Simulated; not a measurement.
# Band structure of Ra

```
CELL_PARAMETERS angstrom
-2.57400 2.57400 2.57400
2.57400 -2.57400 2.57400
2.57400 2.57400 -2.57400
ATOMIC_POSITIONS crystal
Ra 0.00000 0.00000 0.00000
```

The cell is COD entry 1509139, as deposited and not checked against the literature; nothing was relaxed.

Spin–orbit coupling is left out, though it moves levels of the heavy atoms by tenths of an eV or more.

All numbers below come from DFT, PBE, all-electron LAPW, scalar-relativistic.

Settings: a Γ-centred 11×11×11 k mesh, Fermi–Dirac smearing of 0.03 eV, basis error target 0.25 meV/atom, no spin polarisation.

Points in fractions of the reciprocal vectors of this cell: Γ (0, 0, 0), H (0.5, -0.5, 0.5), N (0, 0, 0.5), P (0.25, 0.25, 0.25). The path joins them by straight lines in the order Γ–H–N–Γ–P–H–P–N; legs that retrace an earlier one aren't tabulated. Energies are in eV from the Fermi level.

Task: Metal or insulator at this level of theory?

Result: No gap opens: metallic or semimetallic.

Task: Tabulate bands 9 to 15, counted from the lowest band of the run, along the path.

Result: 
```
k (1/Å)  point  band 9  band 10  band 11  band 12  band 13  band 14  band 15
   0.00      Γ  -30.84   -12.34   -12.34   -12.34    -3.17     2.12     2.12
   0.31         -30.83   -12.46   -12.40   -12.40    -2.53     1.90     1.90
   0.61         -30.81   -12.67   -12.54   -12.54    -1.06     0.73     2.02
   0.92         -30.79   -12.75   -12.69   -12.69    -0.21    -0.19     2.84
   1.22      H  -30.78   -12.75   -12.75   -12.75    -0.50    -0.50     4.00
   1.44         -30.79   -12.78   -12.72   -12.70    -0.34    -0.29     2.69
   1.65         -30.79   -12.85   -12.64   -12.56    -0.23     0.30     1.68
   1.87         -30.80   -12.91   -12.56   -12.41    -0.78     1.04     1.13
   2.08      N  -30.81   -12.94   -12.53   -12.34    -1.09     0.83     1.45
   2.30         -30.81   -12.86   -12.50   -12.34    -1.30     0.96     1.13
   2.52         -30.82   -12.66   -12.44   -12.34    -2.04     1.24     1.33
   2.73         -30.83   -12.43   -12.37   -12.34    -2.84     1.83     1.87
   2.95      Γ  -30.84   -12.34   -12.34   -12.34    -3.17     2.12     2.12
   3.21         -30.83   -12.49   -12.35   -12.35    -2.69     1.68     1.68
   3.48         -30.82   -12.74   -12.41   -12.41    -1.54     0.96     0.96
   3.74         -30.81   -12.81   -12.52   -12.52    -0.13     0.65     0.65
   4.00      P  -30.80   -12.64   -12.64   -12.64     0.72     0.72     0.72
   4.27         -30.80   -12.74   -12.74   -12.44     0.04     0.77     0.77
   4.53         -30.80   -12.77   -12.77   -12.45     0.35     0.40     0.40
   4.80         -30.79   -12.76   -12.76   -12.64    -0.22    -0.22     2.04
   5.06      H  -30.78   -12.75   -12.75   -12.75    -0.50    -0.50     4.00
   6.12      P  -30.80   -12.64   -12.64   -12.64     0.72     0.72     0.72
   6.27         -30.80   -12.76   -12.63   -12.53     0.28     0.64     0.90
   6.42         -30.80   -12.85   -12.59   -12.43    -0.41     0.67     1.15
   6.58         -30.81   -12.92   -12.55   -12.37    -0.91     0.78     1.36
   6.73      N  -30.81   -12.94   -12.53   -12.34    -1.09     0.83     1.45
```

Cost: the run behind this needed 14 s on one thread (processor not recorded). The program was a development build.
